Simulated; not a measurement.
Clean, relaxed (111) surface of BAs, space group F-43m (No. 216) (top face towards +c; atoms held fixed, by place in the list: 1, 2, 3):

```xyz
6
Lattice="3.3827 0.0000 0.0000 -1.6913 2.9295 0.0000 0.0000 0.0000 23.2144" Properties=species:S:1:pos:R:3 pbc="T T T"
As    0.0000    0.0000    8.5000
B     0.0000    1.9530    9.1905
As    0.0000    1.9530   11.2619
B     1.6913    0.9765   11.9090
As    1.6913    0.9765   14.1619
B     0.0000    0.0000   14.5553
```

Method: DFT r2SCAN, scalar-relativistic, plane waves, PAW. Plane waves to 500 eV, a k mesh through Γ of 9×9×1 on the computed 6-atom cell and Gaussian smearing (0.05 eV); no spin polarisation. The cell repeats along c with a dipole correction in the vacuum.

With the adsorbate the run is spin-polarised, so any moments that the slab's own atoms take up count into E_ads.

SiF is put at the hollow (As-As-As) at (0.33, 0.67) site, one adsorbate per 9.9 Å², and relaxed. E_ads counts from the clean slab and the free adsorbate (spin-polarised where it has unpaired electrons); negative means bound. Heights count from the highest slab atom after relaxation. Bonded neighbours lie within 1.25 times the sum of covalent radii (1.35 for H) and, on that scale, within 12 % of the closest. With the adsorbate the cell is lengthened along c to keep the vacuum.

Task: How strongly does it bind, and where does its anchoring atom end?

Result: -2.72 eV; at (0.35, 0.68), 3 bonded neighbours (B), largest slab move 0.8 Å.

Task: How high does its anchoring atom sit over the highest slab atom, and what is the shortest contact with the surface?

Result: 0.86 Å; Si–B 2.13 Å.

Task: The clean face has a work function of 4.31 eV. How does the adsorbate change it?

Result: By +2.36 eV.

Task: Does the adsorbate stay in one piece?

Result: Yes.

Task: What spin moment does the cell carry?

Result: -0.08 μB.

Each end is the local minimum or symmetric point that its start leads to. The slab is only 6.2 Å thick, so the energies aren't converged with thickness.

For at least one of the starts the bottom face's work function also shifts by over 0.1 eV: the slab is too thin to screen the adsorbate, so the work functions aren't converged with thickness.

Wall time of the runs, where recorded: r2SCAN cell relaxation (2 atoms), 7.4 s on 2 threads; r2SCAN relaxation (4 runs, 2 to 8 atoms), 73 s to 13 min each on 2 to 4 threads. They ran on various Arm Neoverse and Intel Xeon processors (where recorded). Launch command of the longest: `dft run input.yaml --threads 4 --pin off --max-ram 10240MiB --backend cpu --events-out ev --progress --plain --runs-dir out`. Each time covers all that its run computed. Some hosts were shared, so the times are rough. The program was a development build.
